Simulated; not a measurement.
The system is WS2 (Tungstenite).

```xyz
6
Lattice="3.1800 0.0000 0.0000 -1.5900 2.7540 0.0000 0.0000 0.0000 12.5000" Properties=species:S:1:pos:R:3 pbc="T T T"
W     1.5900    0.9180    9.3750
W     0.0000    1.8360    3.1250
S     1.5900    0.9180    4.6875
S     0.0000    1.8360   10.9375
S     1.5900    0.9180    1.5625
S     0.0000    1.8360    7.8125
```

| Quantity | Value |
| --- | --- |
| Program | unnamed code |
| Task | relaxation of cell and atoms |
| Functional | PBE |
| Potentials or basis | built-in PAW earlier set |
| Cutoff | 760 eV (not typed: the program's choice for these potentials) |
| k mesh | 10 × 10 × 3 |
| Occupations | fermi-dirac, width 0.05 eV |
| Spin | no spin polarisation |

At the start: volume 18.24 Å³/atom.

Q: How do energy, volume and symmetry change on relaxing?

A: It ends after 16 steps and the volume is 21.89 Å³/atom (+20.0 %); space group P6_3/mmc (No. 194, to 0.05 Å).

Step by step:
| step | energy change (eV) | largest force (eV/Å) | volume (Å³) |
| --- | --- | --- | --- |
| 1 | 0.0000 | 0.1396 | 109.47 |
| 2 | -0.0502 | 0.1065 | 116.73 |
| 3 | -0.0679 | 0.0372 | 118.84 |
| 4 | -0.0699 | 0.0096 | 120.23 |
| 5 | -0.0700 | 0.0059 | 120.60 |
| 6 | -0.0752 | 0.0061 | 120.60 |
| 7 | -0.0788 | 0.0035 | 122.57 |
| 8 | -0.0820 | 0.0460 | 126.66 |
| 9 | -0.0823 | 0.0039 | 127.58 |
| 10 | -0.0823 | 0.0025 | 127.88 |
| 11 | -0.0831 | 0.0024 | 127.88 |
| 12 | -0.0833 | 0.0005 | 128.53 |
| 13 | -0.0835 | 0.0126 | 130.86 |
| 14 | -0.0835 | 0.0003 | 131.00 |
| 15 | -0.0835 | 0.0005 | 131.31 |
| 16 | -0.0836 | 0.0004 | 131.31 |

Final structure:
```xyz
6
Lattice="3.1885 0.0000 0.0000 -1.5942 2.7613 0.0000 0.0000 0.0000 14.9142" Properties=species:S:1:pos:R:3 pbc="T T T"
W     1.5942    0.9204   11.1857
W     0.0000    1.8409    3.7286
S     1.5942    0.9204    5.2999
S     0.0000    1.8409   12.7570
S     1.5942    0.9204    2.1572
S     0.0000    1.8409    9.6143
```

Caveat: the volume moved by over 15 %; the plane-wave basis is chosen anew once the cell has moved, so the energies of steps on either side of that aren't comparable; this functional lacks dispersion, which binds the layers, so the pressure and a relaxed spacing across them are unreliable, and here the layers came unbound.

The PBE cell relaxation behind this (6 atoms in its input) needed 4 min (wall time) on 2 threads of Arm Neoverse V2, with a peak memory of 0.79 GiB. The command was `dft run input.yaml --threads 2 --pin off --max-ram 5632MiB --backend cpu --events-out ev --progress --plain --runs-dir out`. The host was shared with other jobs. The program was a development build.
